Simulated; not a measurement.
**Ionic part of the dielectric constant of ZnO at 11 GPa, mode by mode**

Theory: DFT PBEsol, scalar-relativistic, plane waves, PAW. Plane waves to 420 eV; Γ-centred k mesh 12×12×6; fixed occupations. No spin polarisation. Phonons by linear response, acoustic sum rule imposed.

The structure is hexagonal, space group P6_3mc (No. 186). The conventional cell has a = 3.160 Å, b = 3.160 Å, c = 5.102 Å, α = 90.00°, β = 90.00°, γ = 120.00°. Around Zn (site symmetry 3m) lie 4 O at 1.93 Å. O (site symmetry 3m) is surrounded by 4 Zn at 1.93 Å.

The real crystal has changed phase below this pressure. The run warned that the force constants aren't converged on this k mesh, so the frequencies and all that is formed from them are rough. The bands were filled as in an insulator; under compression the gap may have closed between mesh points.

The primitive cell has V = 44.12 Å³ and ε∞,yy = 5.081. Each polar mode adds Δε = (4.92064×10⁷/V)·S/ν² along y, with S its oscillator strength in e²/amu, ν in cm⁻¹ and V in Å³.

Problem. From these modes, find each Δε and ε0,yy.
```
ν (cm⁻¹) S_yy (e²/amu)
   440.6         0.6708
```

Solution.
| ν (cm⁻¹) | Δε |
| --- | --- |
| 440.6 | 3.85 |

The sum is 3.854, so ε0,yy = 8.93; the run's tensor has 8.93.

Problem. Where do the longitudinal modes lie for a wave vector along y?

Solution. At 584 cm⁻¹. The Lyddane–Sachs–Teller product Π(ν_LO/ν_TO)² = 1.76 matches ε0/ε∞ = 1.76.

Cost: 1 run of about 6.2 core-minutes, on Intel Xeon Platinum 8259CL (Skylake/Cascade Lake) (shared hosts).